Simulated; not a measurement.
Exchange couplings of TlNiF₃

The calculation used DFT PBE+U, scalar-relativistic, plane waves, PAW.

```
CELL_PARAMETERS angstrom
4.08736 0.00000 0.00000
0.00000 4.08736 0.00000
0.00000 0.00000 4.08736
ATOMIC_POSITIONS crystal
Tl 0.50000 0.50000 0.50000
Ni 0.00000 0.00000 0.00000
F 0.50000 0.00000 0.00000
F 0.00000 0.50000 0.00000
F 0.00000 0.00000 0.50000
```

```json
{"plane-wave cutoff": "420 eV", "Γ-centred k-mesh": "6×6×6", "occupation rule": "Fermi–Dirac smearing, 0.05 eV", "U_eff on Löwdin-orthogonalised atomic d orbitals": "Ni 6.2 eV", "list of starting moments (μB, in atom order)": "0 2 0 0 0", "check for lower electronic states after the SCF": "on"}
```

The cell is taken as given, not relaxed at this level: it stands at 5.6 GPa with forces up to 0.00 eV/Å, and couplings move with the geometry.

Converged site moments (μB): Ni +1.78. Site moments are spin moments in atom-centred spheres that scale with the neighbour distance. Atoms are counted from 1 in the order above. Couplings come from the magnetic force theorem on a 6×6×6 mesh, for E = −Σ J e·e over ordered pairs of unit vectors, so positive J favours parallel moments.

(1) What are the nearest couplings and the ordering temperature?

Answers

(1) The couplings:

```
atom partner distance (Å) J (meV) count
 Ni2      Ni2          4.09    -4.08      6
 Ni2      Ni2          5.78    -0.08     12
 Ni2      Ni2          7.08     0.00      8
 Ni2      Ni2          8.18     0.04      6
 Ni2      Ni2          9.14     0.00     24
 Ni2      Ni2         10.01     0.00     24
 Ni2      Ni2         11.56     0.00     12
 Ni2      Ni2         12.26     0.00     30
```

With all couplings within the mesh's reach, farther shells too, the ordering temperature for classical moments is 180 K in mean field, which tends to overestimate it. It belongs to the order with wave vector (-0.50, -0.50, -0.50) in units of the cell's reciprocal vectors, which these couplings favour, so the state that was run needn't be the lowest (a margin of a few per cent between wave vectors isn't resolved by couplings this rough).

Symmetry holds off the tilts and polar distortions that many cubic perovskites undergo.

Cost: 1 run of about 1.7 core-minutes, on Arm Neoverse V1 (shared hosts).